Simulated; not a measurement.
The system is ZnPt.

```
Pt Zn
1.0
     2.86400    0.00000    0.00000
     0.00000    2.86400    0.00000
     0.00000    0.00000    3.51000
Pt Zn
1 1
Direct
  0.00000 0.00000 0.00000
  0.50000 0.50000 0.50000
```

Program: an electronic-structure code. Alike in all runs: task band structure; potentials or basis built-in PAW; no spin polarisation; cell as given; k mesh 9 × 9 × 8; smearing fermi-dirac 0.05 eV.

Q: Order these runs on this cell by their pressure, lowest first.
A. level r2SCAN; cutoff (eV) 500
B. level LDA; cutoff (eV) 420
C. level PBEsol; cutoff (eV) 420
D. level BLYP; cutoff (eV) 420
E. level RPBE; cutoff (eV) 420

A: B (-10.9 GPa), C (-5.8 GPa), A (-3.2 GPa), E (6.8 GPa), D (12.8 GPa).

Caveats: the PAW data sets come from PBE, with cores solved anew for the run's functional, which leaves a small shift of forces and pressure.

Runs at the PBE level aren't shown here.

Cost: 5 timed runs behind this (inputs of 2 atoms) took 1.9 to 6.3 s of wall time each (median 2.4 s), on 2 threads of Arm Neoverse V1 or Arm Neoverse V2. The hosts were shared, so the times are rough. The program was a development build.
